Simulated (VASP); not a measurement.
# ZrS₂: transport in the constant relaxation-time approximation, by functional and spin-orbit coupling

ZrS₂, P-3m1 (no. 164), 3 atoms in the cell.

| Functional | Spin-orbit coupling | Variation | Dense mesh (KPOINTS_ELPH) | Electron mobility at 300 K (cm^2/(V s)) | Hole mobility at 300 K (cm^2/(V s)) | Electrons less holes for that mobility (10^18 cm^-3) | Holes less electrons for that mobility (10^18 cm^-3) | Seebeck coefficient under electron doping at 300 K (uV/K) |
|---|---|---|---|---|---|---|---|---|
| PBE | no | as recommended | 36 × 36 × 19 | 40 | 9 | 1.00 | 1.00 | -589 |
| PBEsol | no | as recommended | 36 × 36 × 19 | 41 | 10 | 1.00 | 1.00 | -584 |
| LDA | no | as recommended | 36 × 36 × 19 | 42 | 10 | 1.00 | 1.00 | -580 |
| r2SCAN | no | as recommended | 36 × 36 × 19 | 39 | 9 | 1.00 | 1.00 | -590 |
| PBE | no | no spin-orbit coupling, the same coarser mesh | 33 × 33 × 18 | 41 | 10 | 1.00 | 1.00 | -587 |
| PBE | no | range of temperatures, another relaxation time | 36 × 36 × 19 | 20 | 5 | 1.00 | 1.00 | -589 |
| PBE | no | linear energy grid | 36 × 36 × 19 | – | 9 | – | 1.00 | – |
| PBE | no | band velocities written | 8 × 8 × 5 | 35 | 9 | 1.00 | 1.00 | -555 |
| PBE | no | carriers typed another way | 36 × 36 × 19 | 40 | 9 | 14.03 | 14.03 | -363 |
| PBE | yes | spin-orbit coupling on, coarser mesh | 33 × 33 × 18 | 41 | 9 | 1.00 | 1.00 | -587 |

Limits: Conductivity, mobility and heat conductivity scale with the typed relaxation time, here the same at all temperatures, so the change of scattering with temperature is missing; convergence in the dense mesh isn't shown: a finer one can change the values by tens of percent, and electrons in a sharp valley severalfold; row 7: on the linear energy grid this version miscounts the few carriers of a semiconductor, so its mobilities here are the conductivity over the typed density.

## Input of the first row

INCAR:
```
SYSTEM = ZrS2
ALGO     = Normal         ! electronic algorithm
EDIFF    = 1E-8           ! SCF threshold, eV
EFERMI   = MIDGAP       
ELPH_FERMI_NEDOS= 2001         
ELPH_ISMEAR= -24          
ELPH_MODE= TRANSPORT    
ELPH_SCATTERING_APPROX= CRTA         
ELPH_SELFEN_CARRIER_DEN= -1e19 -1e18 -1e16 1e16 1e18 1e19
ELPH_SELFEN_TEMPS= 300 500 700 900
ENCUT    = 340            ! plane-wave cutoff, eV
GGA      = PE             ! functional
ISMEAR   = 0              ! smearing method
KPAR     = 4            
LASPH    = .True.         ! aspherical terms in the spheres
LCHARG   = .False.        ! write CHGCAR
LREAL    = .False.        ! projectors in reciprocal space
LWAVE    = .False.        ! write WAVECAR
NELM     = 100            ! most SCF steps
PREC     = Accurate       ! precision mode
SIGMA    = 0.01           ! smearing width, eV
TRANSPORT_NEDOS= 2001         
TRANSPORT_RELAXATION_TIME= 1E-14         
```

KPOINTS:
```
k-points
0
Gamma
  6 6 3
```

KPOINTS_ELPH:
```
Automatic mesh
0
Gamma
  36 36 19
  0 0 0
```

POSCAR:
```
ZrS2
1.0
    3.6913825498      0.0000000000      0.0000000000
   -1.8456912749      3.1968310632      0.0000000000
    0.0000000000      0.0000000000      6.0410770100
Zr S
1 2
Direct
    0.0000000000      0.0000000000      0.0000000000
    0.3333333333      0.6666666667      0.2379099700
    0.6666666667      0.3333333333      0.7620900300
```

Commands:
```
cat potpaw_PBE.64/Zr_sv/POTCAR potpaw_PBE.64/S/POTCAR > POTCAR
mpirun -np 4 vasp_std > vasp.out
```

Changes of the last row against the first:
```
+ LSORBIT = True
+ GGA_COMPAT = False
+ MAGMOM = 9*0
- mpirun -np 4 vasp_std > vasp.out
+ mpirun -np 4 vasp_ncl > vasp.out
(KPOINTS_ELPH)
-  36 36 19
+  33 33 18
```

VASP 6.6.1 took 145 s on 4 cores (Intel Xeon 6975P-C (Granite Rapids)), a shared host.
